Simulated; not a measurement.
**Ca₂AsI (R-3m) under several functionals**

Plane-wave DFT with scalar-relativistic PAW potentials. The same structure was relaxed (cell and atoms, symmetry kept) in separate runs at each level. No spin polarisation.

```csv
level,cutoff (eV),k mesh,V (Å³/atom),a (Å),c (Å),gap (eV)
PBE+D3(BJ),420,6×6×6,29.714,4.329,21.975,1.41
PBEsol,420,6×6×6,29.796,4.329,22.033,1.37
PBE,420,9×9×9,31.447,4.400,22.512,1.57
```

Problem. Where does LDA (420 eV, k mesh 6×6×6) fall?

Solution. V (Å³/atom) 28.403, a (Å) 4.267, c (Å) 21.612, gap (eV) 1.22. Its volume is the smallest of the set. The usual order of volumes, LDA < PBEsol < PBE, holds here (28.403, 29.796, 31.447 Å³/atom). As a rule LDA overbinds; PBEsol, built on the gradient expansion of slowly varying densities, lies between LDA and PBE; PBE's stronger gradient term for exchange weakens bonds. Adding D3 to PBE changes the volume by -5.5 %; the term is attractive, so it pulls cells in. In ionic crystals its C6 for cations, set by coordination number and not by charge, is often too large, so it can pull in too far. Each gap belongs to its own cell, so it mixes the functional's effect with that of the volume; gaps are the least found on the k mesh or on a band path.

Spin-orbit coupling is left out, which matters for the bands of heavy elements. An odd mesh misses points on the zone edge, so a gap read on it can be too wide.

Wall times with 4 atoms in the input: PBEsol cell relaxation, 13 s on 4 threads; PBE+D3(BJ) cell relaxation, 59 s on one thread; LDA cell relaxation, 62 s on one thread; PBE cell relaxation, 85 s on one thread. They ran on various Arm Neoverse and Intel Xeon processors. This isn't a like-for-like benchmark. The hosts were shared with other jobs. The program was a development build.
